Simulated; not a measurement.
# ZrSi₂: a sublattice moved along a line

All numbers below come from an electronic-structure code, DFT PBEsol, scalar-relativistic, plane waves, PAW. Settings: plane waves to 420 eV, k-mesh 14×14×14 (Γ-centred), Gaussian smearing 0.15 eV. No spin polarisation. Energies are free energies at this smearing, counted from the undisturbed cell; pressure is positive in compression.

The starting cell (relaxed at this level; it needn't be the usual structure):

```xyz
6
Lattice="1.8371 -7.2829 0.0000 1.8371 7.2829 0.0000 0.0000 0.0000 3.6568" Properties=species:S:1:pos:R:3 pbc="T T T"
Zr    1.8371   -5.7576    2.7426
Zr    1.8371    5.7576    0.9142
Si    1.8371   -0.7860    2.7426
Si    1.8371    0.7860    0.9142
Si    1.8371    3.6381    2.7426
Si    1.8371   -3.6381    0.9142
```

Every Si atom is moved by x along the Cartesian unit vector (0.707, -0.707, 0.000); the cell and all other atoms stay fixed. The cell is metallic on the mesh throughout.

```
  x (Å)  ΔE (meV/cell) force along x on the moved atoms (eV/Å) pressure (GPa)
-0.1000          111.1                                        ?               ?
-0.0500           27.7                                     1.11             0.1
 0.0000            0.0                                     0.00             0.0
 0.0750           62.3                                    -1.67             0.3
```

Q: Give the withheld values.

A: force along x on the moved atoms (eV/Å) at x (Å) = -0.1000: 2.23; pressure (GPa) at x (Å) = -0.1000: 0.5.

Cost: 4 runs of about 8.3 core-minutes in all, on Intel Xeon Processor @ 2.70GHz (shared hosts).